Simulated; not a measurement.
# InSe (R3m): a single-point run

Wanted: a converged single-point run for InSe (R3m), and a check of what comes out. The structure is shown as the input types it.

A COD entry behind a cell of this session may itself be a prediction, so a difference from it is no test against experiment.

Method: DFT r2SCAN, scalar-relativistic, plane waves, PAW.

1 further run of the same task is left out (it didn't finish). Runs told in other sessions of the task aren't counted.

## (1) Starting point

It takes space group R3m (No. 160, trigonal). The conventional cell has a = 4.044 Å, b = 4.044 Å, c = 26.105 Å, α = 90.00°, β = 90.00°, γ = 120.00°. Around In (site symmetry 3m) lie 3 Se at 2.65 Å and 1 In at 2.80 Å. Se (site symmetry 3m) is surrounded by 3 In at 2.65 Å.

Coordinates:

```
In Se
1.0
     2.02184    1.16731    8.70165
    -2.02184    1.16731    8.70165
     0.00000   -2.33462    8.70165
In Se
2 2
Direct
  0.00249 0.00249 0.00249
  0.10969 0.10969 0.10969
  0.62094 0.62094 0.62094
  0.82458 0.82458 0.82458
```

## (2) Running it

Contents of input.yaml:

```yaml
crystal:
  lattice:
    - [2.021839426272, 1.167309537016, 8.7016546862]
    - [-2.021839426272, 1.167309537016, 8.7016546862]
    - [0.0, -2.334619074033, 8.7016546862]
  atoms:
    - { symbol: In, position: [0.0024918767, 0.0024918767, 0.0024918767] }
    - { symbol: In, position: [0.1096888656, 0.1096888656, 0.1096888656] }
    - { symbol: Se, position: [0.6209374285, 0.6209374285, 0.6209374285] }
    - { symbol: Se, position: [0.8245818291, 0.8245818291, 0.8245818291] }
basis:
  ecutwfc: 500
  ecutrho_ratio: 4
kpoints:
  mp_grid: { grid: [10, 10, 10] }
hamiltonian:
  xc: r2scan
scf:
  occupations: { method: gaussian, width: 2.0 }
  max_iter: 80
output:
  forces: true
  stress: true
```

Run with:

```console
$ dft run input.yaml --threads 4 --pin off --max-ram 7168MiB --backend cpu --events-out ev --progress --plain --runs-dir out
```

**Question.** How will this run end, and is anything wrong with its input?

The program finished normally. That alone doesn't make the input a sound one.

In the input, scf.occupations.width is 2.0. The width is far wider than usual, so occupations near the Fermi level are blurred and the entropy term grows.

The test: set scf.occupations.width to 0.05.

Run times: of two timed runs behind this (inputs of 4 atoms), the shorter needed 27 s of wall time and the longer 2.2 min, on 4 threads of Arm Neoverse V2. For example: r2SCAN single point, 2.2 min. The hosts were shared, and the program was a development build.
